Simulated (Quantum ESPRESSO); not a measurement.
## TaC in Quantum ESPRESSO: the effect of functional

TaC:

```
CELL_PARAMETERS angstrom
0.00000 2.22300 2.22300
2.22300 0.00000 2.22300
2.22300 2.22300 0.00000
ATOMIC_POSITIONS crystal
Ta 0.00000 0.00000 0.00000
C 0.50000 0.50000 0.50000
```

Alike in all runs:

- Program: Quantum ESPRESSO 7.5
- Task: band structure
- Potentials or basis: SG15 PBE 1.2
- Cutoff: 1197 eV
- Density cutoff: 4789 eV
- k mesh: 8 × 8 × 8
- Occupations: fermi-dirac, width 0.05 eV
- Spin: no spin polarisation

| functional | pressure (GPa) |
| --- | --- |
| r2SCAN | ? |
| SCAN | -8.5 |
| rSCAN | -8.0 |

Q: What does the run with functional r2SCAN give?

A: Pressure -6.5 GPa.

Caveats: the potentials were made for another functional, which shifts forces and pressure.

Run times: 3 timed runs behind this (inputs of 2 atoms) took 7.7 to 8.3 min of wall time each, on one thread of AMD EPYC 7B13 (Zen 3). The hosts were shared with other jobs.
